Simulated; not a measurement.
# MoS2: notebook

Runs on MoS2. Level: RPBE+D3(BJ). Tasks: single point, equation of state.

Program: an electronic-structure code. These are calculated values, not measurements. Logs are shortened: lines on timing, memory, paths and dates and some standing lists are left out, and cuts for length are marked.

## 1. The slab as given

The cell holds a slab with vacuum, 6 atoms: a = 3.185 Å, b = 3.185 Å, c = 21.671 Å, α = 90.00°, β = 90.00°, γ = 120.00°.

## 2. Single point, RPBE+D3(BJ), 29.82 Å³/atom (volume scaled by 0.94)

input.yaml reads:

```yaml
crystal:
  lattice:
    - [3.1195325729, 0.0, 0.0]
    - [-1.5597662865, 2.7015944561, 0.0]
    - [0.0, 0.0, 21.2281547802]
  atoms:
    - { symbol: Mo, position: [0.3333333333, 0.6666666667, 0.85116023] }
    - { symbol: Mo, position: [0.6666666667, 0.3333333333, 0.14883977] }
    - { symbol: S, position: [0.6666666667, 0.3333333333, 0.77962539] }
    - { symbol: S, position: [0.3333333333, 0.6666666667, 0.077251] }
    - { symbol: S, position: [0.6666666667, 0.3333333333, 0.922749] }
    - { symbol: S, position: [0.3333333333, 0.6666666667, 0.22037461] }
hamiltonian:
  xc: rpbe
  pseudopotentials: { kind: paw }
  dispersion: d3bj
kpoints:
  mp_grid: { grid: [10, 10, 2] }
scf:
  occupations: { method: fermi_dirac, width: 0.05 }
output:
  forces: true
  stress: true
  eigenvalues: true
```

Potentials or basis: built-in PAW.

Started as:

```console
$ dft run input.yaml --threads 2 --pin off --max-ram 5120MiB --backend cpu --events-out ev --progress --plain --runs-dir out
```

The program printed:

```text
Warning: RAYON_NUM_THREADS=2 ignored (pool sized by the plan → 2); use --threads N
Engine: dft, x86_64-unknown-linux-gnu
Pseudopotentials: kind: paw
Pseudopotential: Mo, paw, valence charge 14, recommended cutoff 420 eV (normal), Mo.paw
Pseudopotential: S, paw, valence charge 6, recommended cutoff 420 eV (normal), S.paw
Functional definition: RPBE
  parameter kappa = 0.804
  parameter beta = 0.06672455060314922
  exchange = rpbe_x(kappa = kappa, mu = beta*pi^2/3)
  correlation = pbe_c(beta = beta)
Crystal: 6 atoms, lattice volume = 178.905 Å³
Basis set: ecut = 420 eV, 3467 PW (Γ), exchange–correlation on 48×48×288 points (8 copies of the dense FFT grid, shifted against one another)
Bands: 32, of which v1, the nominal top of the filled ones, is band 26 counted from 1 (25 counted from 0)
Symmetry: 12 space group operations
Space group: P-3m1 (ITA 164), of the structure as read, at distance tolerance 5.6e-5 Å
k-points: 28 of 200
Non-local potential: Mo, projectors of the file, l = 0: 3, l = 1: 2, l = 2: 2, l = 3: 1
Non-local potential: S, projectors of the file, l = 0: 2, l = 1: 2, l = 2: 2
PAW form: soft (Blöchl's): semilocal exchange-correlation on the pseudo side does not see the compensation charge
PAW frozen core: Mo, regenerated for the run's functional, and the local potential with it (the file was generated under x = pbe(κ = 0.804, μ = 0.2195149727645171), c = pbe(β = 0.06672455060314922))
PAW frozen core: S, regenerated for the run's functional, and the local potential with it (the file was generated under x = pbe(κ = 0.804, μ = 0.2195149727645171), c = pbe(β = 0.06672455060314922))
PAW one-centre angular grid: Mo, 590 points (default); XC on 64 Gauss nodes
PAW one-centre angular grid: S, 110 points (default); XC on 64 Gauss nodes
Initial density: superposition of atomic densities (neutral atoms: chi_scale 0, normalization atom), corrected by the library's trained network
Initial wavefunctions: pseudopotential atomic-orbital guess
Functional: x = rpbe, c = pbe(β = 0.06672455060314922)
SCF iter   1: F=—  HF=-13564.643092 eV  |F-HF|=—  |Δ(HF+E_count)|=         —  Δρ=5.23e-3  dr2=7.94e-2  ethr=1.77e-3  ⟨swp⟩=9.0  Hψ=4996  notcnv=0
preconditioner: auto → none  [insulator: Δε(μ)=1.446 eV  Ē_g=8.066 eV  σ=0.050 eV  W_gap=1.00  n_scr=14 (ndim 8)  ℏωp=16.7 eV  f_vac=0.410  D(μ)=0.00/eV (n_scr^D=0)  ε∞_Penn≈5.3]
SCF iter   2: F=—  HF=-13564.747673 eV  |F-HF|=—  |Δ(HF+E_count)|=   1.05e-1  Δρ=7.83e-3  dr2=1.04e0  ethr=1.53e-4  ⟨swp⟩=4.7  Hψ=2458  notcnv=0  defer=10
SCF iter   3: F=—  HF=-13564.652793 eV  |F-HF|=—  |Δ(HF+E_count)|=   9.49e-2  Δρ=2.75e-3  dr2=4.18e-2  ethr=1.53e-4  ⟨swp⟩=4.1  Hψ=2085  notcnv=0  defer=10
SCF iter   4: F=—  HF=-13564.652369 eV  |F-HF|=—  |Δ(HF+E_count)|=   4.24e-4  Δρ=2.13e-3  dr2=1.31e-2  ethr=8.03e-5  ⟨swp⟩=2.0  Hψ=1336  notcnv=0  defer=12
SCF iter   5: F=—  HF=-13564.653794 eV  |F-HF|=—  |Δ(HF+E_count)|=   1.42e-3  Δρ=6.42e-4  dr2=6.08e-4  ethr=2.52e-5  ⟨swp⟩=2.1  Hψ=1171  notcnv=0  defer=12
SCF iter   6: F=—  HF=-13564.654124 eV  |F-HF|=—  |Δ(HF+E_count)|=   3.30e-4  Δρ=1.50e-4  dr2=5.11e-5  ethr=1.17e-6  ⟨swp⟩=2.0  Hψ=1403  notcnv=0  defer=12
SCF iter   7: F=—  HF=-13564.654174 eV  |F-HF|=—  |Δ(HF+E_count)|=   4.99e-5  Δρ=2.96e-5  dr2=2.40e-6  ethr=9.83e-8  ⟨swp⟩=2.2  Hψ=1607  notcnv=0  defer=12
SCF iter   8: F=-13564.654176 eV  HF=-13564.654176 eV  |F-HF|=3.04e-7  |Δ(HF+E_count)|=   1.59e-6  Δρ=5.69e-6  dr2=3.38e-8  ethr=1.92e-10  ⟨swp⟩=8.0  Hψ=5582  notcnv=0
SCF 1 converged in 8 iterations: F = -13564.654176 eV  dr2 = 3.38e-8
SCF converged after 8 iterations
Free energy (F): -13564.654176 eV
Harris-Foulkes:  -13564.654176 eV  (|F-HF|=3.04e-7)
Internal energy: -13564.654176 eV  (E = F + TS)
E sigma→0 (E₀):  -13564.654176 eV
Entropy (-TS):   -0.000000 eV (-0.000 meV/atom)
Fermi energy:    4.912336 eV
--- Per-component energies (eV) ---
  E_band       = -651.122940
  E_kinetic    = 1322.251821
  E_local      = -24981.105267  (includes V_loc(G=0)·N_el)
  E_nonlocal   = 395.390291
  E_hartree    = 11865.759172
  E_xc         = -761.775002
  E_vxc        = -814.543812  (∫ρ·V_xc dr)
  E_paw        = -8830.166474  (= ΣΔE_a)
  E_vpaw       = -304.637606  (= ΣTr[D̂ρ^β])
  E_aug_tail   = 0.000082  (compensation charges beyond the density's cutoff)
  E_ewald      = 7436.984405
  E_disp       = -11.664765  (pairwise vdW)
  E_core_change = -0.328438  (= ΣΔE_core)
  E_smearing   = -0.000000  (= −TS)
  E_closure    = -0.000000  (closes the sum)
  Σ components = -13564.654176   (vs F -13564.654176, Δ=0.00e0)
--- Forces (eV/Å), atoms counted from 1 ---
  atom   1  Mo    -0.00000000     0.00000000     0.08444572
  atom   2  Mo     0.00000000    -0.00000000    -0.08444572
  atom   3  S      0.00000000    -0.00000000    -0.62335946
  atom   4  S     -0.00000000     0.00000000    -0.75138876
  atom   5  S      0.00000000    -0.00000000     0.75138876
  atom   6  S     -0.00000000     0.00000000     0.62335946
  max |Σ_I F_I| component: 2.22e-16 eV/Å
--- Stress (GPa, compression-positive) ---
       -5.136437       0.000000      -0.000000
        0.000000      -5.136437      -0.000000
       -0.000000      -0.000000       2.503746
  P = ⅓ Tr σ = -2.5897 GPa (-25.897 kbar)
--- Band table (eV; the first three rows and the last of 28) ---
  k-point 0: bands = ["-56.9761", "-56.9761", "-31.1774", "-31.1773", "-30.9060", "-30.9060", "-30.9060", "-30.9060", "-10.7044", "-10.6266", "-9.2216", "-9.0852", "-2.3349", "-1.9790", "0.9381", "0.9381", "0.9411", "0.9411", "1.5827", "2.1612", "2.1612", "2.1728", "2.1728", "2.4235", "3.6570", "4.2249", "6.7557", "6.7557", "6.7633", "6.7633", "7.1025", "7.1025"]
  k-point 1: bands = ["-56.9761", "-56.9761", "-31.1774", "-31.1773", "-30.9060", "-30.9060", "-30.9060", "-30.9060", "-10.7044", "-10.6266", "-9.2216", "-9.0852", "-2.3349", "-1.9790", "0.9381", "0.9381", "0.9411", "0.9411", "1.5827", "2.1612", "2.1612", "2.1728", "2.1728", "2.4235", "3.6571", "4.2248", "6.7558", "6.7558", "6.7633", "6.7633", "7.1025", "7.1025"]
  k-point 2: bands = ["-56.9714", "-56.9714", "-31.1680", "-31.1679", "-30.9525", "-30.9525", "-30.9164", "-30.9164", "-10.5422", "-10.4648", "-9.1597", "-9.0298", "-2.1630", "-1.8099", "0.6141", "0.6203", "1.0488", "1.1082", "1.1132", "1.4299", "1.9139", "1.9273", "2.4903", "2.8856", "3.6130", "4.0507", "6.5922", "6.6144", "6.7005", "6.8008", "6.9038", "6.9683"]
  k-point 27: bands = ["-56.9206", "-56.9206", "-31.2820", "-31.2820", "-31.1748", "-31.1748", "-31.0676", "-31.0676", "-8.3560", "-8.3385", "-8.2861", "-8.2741", "-1.9481", "-1.9044", "-1.3327", "-1.2773", "-0.2491", "-0.2204", "0.1168", "0.2113", "0.6546", "0.8104", "1.6956", "1.8197", "3.6057", "3.6577", "5.7137", "5.7388", "6.9092", "7.2765", "7.4772", "7.5831"]
```

It took 3.1 s on 2 threads of INTEL XEON PLATINUM 8581C at 2.10GHz (Emerald Rapids), shared host; peak memory 0.56 GiB.

What came out:

```yaml
Free_energy: -13564.6542 eV
Largest_force: 0.751 eV/Å
Band_gap_on_the_k_mesh: 1.49 eV, indirect (least direct gap 2.06 eV)
```

Caveat: the PAW data sets come from PBE, with cores solved anew for the run's functional, which leaves a small shift of forces and pressure.

## 3. Single point, RPBE+D3(BJ), 30.45 Å³/atom (volume scaled by 0.96)

Changes to input.yaml since step 2:

```diff
@@ -2,5 +2,5 @@
   lattice:
-    - [3.1195325729, 0.0, 0.0]
-    - [-1.5597662865, 2.7015944561, 0.0]
-    - [0.0, 0.0, 21.2281547802]
+    - [3.141501836, 0.0, 0.0]
+    - [-1.570750918, 2.720620396, 0.0]
+    - [0.0, 0.0, 21.3776537535]
   atoms:
```

Potentials or basis: built-in PAW.

Started as:

```console
$ dft run input.yaml --threads 2 --pin off --max-ram 5120MiB --backend cpu --events-out ev --progress --plain --runs-dir out
```

It took 3.4 s on 2 threads of INTEL XEON PLATINUM 8581C at 2.10GHz (Emerald Rapids), shared host; peak memory 0.56 GiB.

Results (log left out):

```
Free energy            : -13564.5700 eV
Largest force          : 0.343 eV/Å
Band gap on the k mesh : 1.46 eV, indirect (least direct gap 2.00 eV)
```

Caveat: the PAW data sets come from PBE, with cores solved anew for the run's functional, which leaves a small shift of forces and pressure.

## 4. Single point, RPBE+D3(BJ), 31.09 Å³/atom (volume scaled by 0.98)

Changes to input.yaml since step 3:

```diff
@@ -2,5 +2,5 @@
   lattice:
-    - [3.141501836, 0.0, 0.0]
-    - [-1.570750918, 2.720620396, 0.0]
-    - [0.0, 0.0, 21.3776537535]
+    - [3.1631680506, 0.0, 0.0]
+    - [-1.5815840253, 2.7393838882, 0.0]
+    - [0.0, 0.0, 21.5250905073]
   atoms:
@@ -24 +24,5 @@
   eigenvalues: true
+  write_density: true
+  write_potential: true
+  elf: true
+  volumetric_format: npy
```

Started as:

```console
$ dft run input.yaml --threads 2 --pin off --max-ram 5120MiB --backend cpu --events-out ev --progress --plain --runs-dir out
```

Run time: 4.2 s. Hardware: 2 threads of INTEL XEON PLATINUM 8581C at 2.10GHz (Emerald Rapids), shared host; peak memory 0.58 GiB.

The run converged. Its results:

```yaml
Free_energy: -13564.4439 eV
Largest_force: 0.153 eV/Å
Band_gap_on_the_k_mesh: 1.43 eV, indirect (least direct gap 1.94 eV)
```

Caveat: the PAW data sets come from PBE, with cores solved anew for the run's functional, which leaves a small shift of forces and pressure.

## 5. Single point, RPBE+D3(BJ), 31.72 Å³/atom

Changes to input.yaml since step 4:

```diff
@@ -2,5 +2,5 @@
   lattice:
-    - [3.1631680506, 0.0, 0.0]
-    - [-1.5815840253, 2.7393838882, 0.0]
-    - [0.0, 0.0, 21.5250905073]
+    - [3.184541456, 0.0, 0.0]
+    - [-1.592270728, 2.7578938003, 0.0]
+    - [0.0, 0.0, 21.67053472]
   atoms:
```

Started as:

```console
$ dft run input.yaml --threads 2 --pin off --max-ram 5120MiB --backend cpu --events-out ev --progress --plain --runs-dir out
```

Wall time 5 s (2 threads of INTEL XEON PLATINUM 8581C at 2.10GHz (Emerald Rapids), shared host); peak memory 0.58 GiB.

Results (log left out):

| Item | Value |
| --- | --- |
| Free energy | -13564.2804 eV |
| Largest force | 0.498 eV/Å |
| Band gap on the k mesh | 1.40 eV, indirect (least direct gap 1.89 eV) |

Caveat: the PAW data sets come from PBE, with cores solved anew for the run's functional, which leaves a small shift of forces and pressure.

## 6. Single point, RPBE+D3(BJ), 32.36 Å³/atom (volume scaled by 1.02)

Changes to input.yaml since step 5:

```diff
@@ -2,5 +2,5 @@
   lattice:
-    - [3.184541456, 0.0, 0.0]
-    - [-1.592270728, 2.7578938003, 0.0]
-    - [0.0, 0.0, 21.67053472]
+    - [3.2056317491, 0.0, 0.0]
+    - [-1.6028158746, 2.7761585299, 0.0]
+    - [0.0, 0.0, 21.8140523775]
   atoms:
@@ -24,5 +24 @@
   eigenvalues: true
-  write_density: true
-  write_potential: true
-  elf: true
-  volumetric_format: npy
```

Potentials or basis: built-in PAW.

Started as:

```console
$ dft run input.yaml --threads 2 --pin off --max-ram 5120MiB --backend cpu --events-out ev --progress --plain --runs-dir out
```

It took 3.5 s on 2 threads of INTEL XEON PLATINUM 8581C at 2.10GHz (Emerald Rapids), shared host; peak memory 0.58 GiB.

The run converged. Its results:

* Free energy: -13564.0837 eV
* Largest force: 0.817 eV/Å
* Band gap on the k mesh: 1.37 eV, indirect (least direct gap 1.84 eV)

Caveat: the PAW data sets come from PBE, with cores solved anew for the run's functional, which leaves a small shift of forces and pressure.

## 7. Single point, RPBE+D3(BJ), 32.99 Å³/atom (volume scaled by 1.04)

Changes to input.yaml since step 6:

```diff
@@ -2,5 +2,5 @@
   lattice:
-    - [3.2056317491, 0.0, 0.0]
-    - [-1.6028158746, 2.7761585299, 0.0]
-    - [0.0, 0.0, 21.8140523775]
+    - [3.226448123, 0.0, 0.0]
+    - [-1.6132240615, 2.7941860385, 0.0]
+    - [0.0, 0.0, 21.9557060374]
   atoms:
```

Started as:

```console
$ dft run input.yaml --threads 2 --pin off --max-ram 5120MiB --backend cpu --events-out ev --progress --plain --runs-dir out
```

Run time: 3.4 s. Hardware: 2 threads of INTEL XEON PLATINUM 8581C at 2.10GHz (Emerald Rapids), shared host; peak memory 0.58 GiB.

The run converged. Its results:

```
Free energy            : -13563.8575 eV
Largest force          : 1.112 eV/Å
Band gap on the k mesh : 1.34 eV, indirect (least direct gap 1.79 eV)
```

Caveat: the PAW data sets come from PBE, with cores solved anew for the run's functional, which leaves a small shift of forces and pressure.

## 8. Single point, RPBE+D3(BJ), 33.62 Å³/atom (volume scaled by 1.06)

Changes to input.yaml since step 7:

```diff
@@ -2,5 +2,5 @@
   lattice:
-    - [3.226448123, 0.0, 0.0]
-    - [-1.6132240615, 2.7941860385, 0.0]
-    - [0.0, 0.0, 21.9557060374]
+    - [3.2469993021, 0.0, 0.0]
+    - [-1.623499651, 2.8119838817, 0.0]
+    - [0.0, 0.0, 22.0955550693]
   atoms:
@@ -24 +24,5 @@
   eigenvalues: true
+  write_density: true
+  write_potential: true
+  elf: true
+  volumetric_format: npy
```

Started as:

```console
$ dft run input.yaml --threads 2 --pin off --max-ram 5120MiB --backend cpu --events-out ev --progress --plain --runs-dir out
```

Wall time 4.7 s (2 threads of INTEL XEON PLATINUM 8581C at 2.10GHz (Emerald Rapids), shared host); peak memory 0.59 GiB.

Results (log left out):

```
Free energy            : -13563.6052 eV
Largest force          : 1.386 eV/Å
Band gap on the k mesh : 1.31 eV, indirect (least direct gap 1.74 eV)
```

Caveat: the PAW data sets come from PBE, with cores solved anew for the run's functional, which leaves a small shift of forces and pressure.

## 9. Equation of state, RPBE+D3(BJ)

Potentials or basis: built-in PAW.

This step only gathers the single runs of the series.

What came out:

```yaml
Equilibrium_volume: "29.05 Å³/atom (rough: see the caveat)"
Bulk_modulus_at_fixed_shape_and_positions: 105 GPa (rough)
```

Energy against volume, from the lowest point:
| volume (Å³/atom) | energy (meV/atom) |
| --- | --- |
| 29.817 | 0.00 |
| 30.452 | 14.03 |
| 31.086 | 35.05 |
| 31.721 | 62.30 |
| 32.355 | 95.08 |
| 32.990 | 132.78 |
| 33.624 | 174.83 |

Caveat: the potentials were made for another functional, which shifts forces and pressure; the minimum lies near or beyond the end of the volumes run; the cell was scaled at fixed shape and fractional positions, which overstates the stiffness of a crystal with free parameters, most of all of layers and chains.
